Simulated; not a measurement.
A plane-wave DFT run (scalar-relativistic PAW potentials unless the input names others): input and command.

```yaml
crystal:
  lattice:
    - [1.2220792398, 0.7055677781, 3.0076198633]
    - [-1.2220792398, 0.7055677781, 3.0076198633]
    - [0.0, -1.4111355561, 3.0076198633]
  atoms:
    - { symbol: C, position: [0.1664663691, 0.1664663691, 0.1664663691] }
    - { symbol: C, position: [0.8335336309, 0.8335336309, 0.8335336309] }
basis:
  ecutwfc: 420
kpoints:
  mp_grid: { grid: [0, 18, 18] }
hamiltonian:
  xc: pbesol
scf:
  occupations: { method: fixed }
  max_iter: 100
output:
  forces: true
  eigenvalues: true
  stress: true
relax:
  adjacent_minimum: "off"
  f_tol: 0.001
  max_steps: 60
  cell: { stress_tol: 0.02, p_target: 15.0 }
```

```bash
dft run input.yaml --threads 1 --pin off --max-ram 3072MiB --backend cpu --events-out ev --progress --plain --runs-dir out
```

Question: What is wrong with this input?

Answer: The program refuses it, because of a mesh with a zero (kpoints.mp_grid.grid: [18, 18, 18] → [0, 18, 18]). With the sound run's settings it is accepted.

Abridged log:
```
Error: invalid value for `kpoints.mp_grid.grid`: each dimension must be in 1..=255
```